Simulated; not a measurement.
EuGe3Rh:

```
Eu Rh Ge
1.0
    -2.20492    2.20492    5.03500
     2.20492   -2.20492    5.03500
     2.20492    2.20492   -5.03500
Eu Rh Ge
1 1 3
Direct
  0.00196 0.00196 0.00000
  0.34877 0.34877 0.00000
  0.58654 0.58654 0.00000
  0.74427 0.24427 0.50000
  0.24427 0.74427 0.50000
```

The cell is a database's computed one.

| Item | Value |
| --- | --- |
| Program | unnamed code |
| Task | relaxation of cell and atoms |
| Functional | LDA |
| Potentials or basis | built-in PAW |
| Cutoff | 420 eV (not typed: the program's choice for these potentials) |
| k mesh | 9 × 9 × 9 |
| Occupations | fermi-dirac, width 0.05 eV |
| Spin | collinear spin, ferromagnetic start |
| Starting moments | [7.0, 0.6, 0.0, 0.0, 0.0] μB |

At the start: volume 19.58 Å³/atom.

Task: Where does the relaxation end?

Result: It ends after 6 steps and the volume is 18.52 Å³/atom (-5.4 %); space group I4mm (No. 107, to 0.05 Å); moment 6.69 μB per cell.

The path:
```
step  energy change (eV)  largest force (eV/Å)  volume (Å³)
   1              0.0000                0.2048        97.91
   2             -0.0923                0.0844        91.27
   3             -0.0986                0.0356        92.72
   4             -0.0988                0.0102        92.61
   5             -0.0988                0.0006        92.60
   6             -0.0967                0.0005        92.60
```

Final structure:
```xyz
5
Lattice="-2.1617 2.1617 4.9540 2.1617 -2.1617 4.9540 2.1617 2.1617 -4.9540" Properties=species:S:1:pos:R:3 pbc="T T T"
Eu    0.0000    0.0000    0.0352
Rh    0.0000    0.0000    3.4558
Ge    0.0000    0.0000    5.8026
Ge    0.0000    2.1617    2.4167
Ge    2.1617    0.0000    2.4167
```

Caveat: the plane-wave basis is chosen anew once the cell has moved, so the energies of steps on either side of that aren't comparable; without U or exact exchange the f levels are misplaced, which can close gaps and shift moments and volumes; the PAW data sets come from PBE, with cores solved anew for the run's functional, which leaves a small shift of forces and pressure.

Time and hardware: the LDA cell relaxation behind this (5 atoms in its input) took 3.7 min of wall time on 2 threads of Intel Xeon Platinum 8488C (Sapphire Rapids), with a peak memory of 0.84 GiB. Launch command: `dft run input.yaml --threads 2 --pin off --max-ram 5632MiB --backend cpu --events-out ev --progress --plain --runs-dir out`. The host was shared with other jobs. The program was a development build.
